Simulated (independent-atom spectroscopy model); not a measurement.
## YGe₃: ion backscattering

Material: YGe₃, density 6.168 g/cm³ (from a DFT-relaxed cell). Calculated for a thin film: kinematic factor at the mean atomic weight, Rutherford cross section in the laboratory frame with L'Ecuyer screening, area = atoms × cross section. Energy loss, isotope splitting and nuclear resonances are left out, resolution is ideal, and atoms about as light as the ion give no peak.

Input settings:

```yaml
task: "rbs"
elements: ["Y", "Ge"]
counts: [1, 3]
density: 6.168   # g/cm^3
ion: "He"
ion_energy: 1.5   # MeV
scattering_angle: 160   # deg
```

Conditions: 1.5 MeV ⁴He ions, scattering angle 160°.

```
energy (keV)  assignment  relative intensity  kinematic factor  cross section (b/sr)
        1211          Ge               100.0            0.8073                  2.48
        1259           Y                49.5            0.8396                  3.68
```

Problem. How do the shares of the listed intensity compare with the atomic fractions?

Solution. Ge: 66.9 % of the intensity, 75.0 % of the atoms; Y: 33.1 % of the intensity, 25.0 % of the atoms. The Rutherford cross section grows roughly as Z².
